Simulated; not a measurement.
## Co2Ge (P6_3/mmc), zone-centre modes

Method: DFT PBEsol, scalar-relativistic, plane waves, PAW. Settings: plane waves to 420 eV, k-mesh 12×12×10 (Γ-centred), Gaussian smearing 0.15 eV. No spin polarisation. A magnetic state may lie lower.

The undisturbed cell (relaxed at this level; it needn't be the usual structure):

```
CELL_PARAMETERS angstrom
3.94742 0.00000 0.00000
-1.97371 3.41856 0.00000
0.00000 0.00000 4.93151
ATOMIC_POSITIONS crystal
Co 0.66667 0.33333 0.25000
Co 0.00000 0.00000 0.50000
Co 0.00000 0.00000 0.00000
Co 0.33333 0.66667 0.75000
Ge 0.33333 0.66667 0.25000
Ge 0.66667 0.33333 0.75000
```

Harmonic modes by finite displacements of 0.02 Å, without the LO–TO term.

Question: At this geometry, is the structure stable against these modes?

Answer: Yes: no mode is imaginary beyond 10 cm⁻¹, and only the three translations lie near zero.

Question: List the wavenumbers in cm⁻¹.

Answer: 0, 0, 0, 75, 121, 121, 149, 178, 178, 203, 205, 205, 247, 262, 311, 311, 324, 324.

Cost: 1 run of about 12 core-minutes, on Arm Neoverse V2 (shared hosts).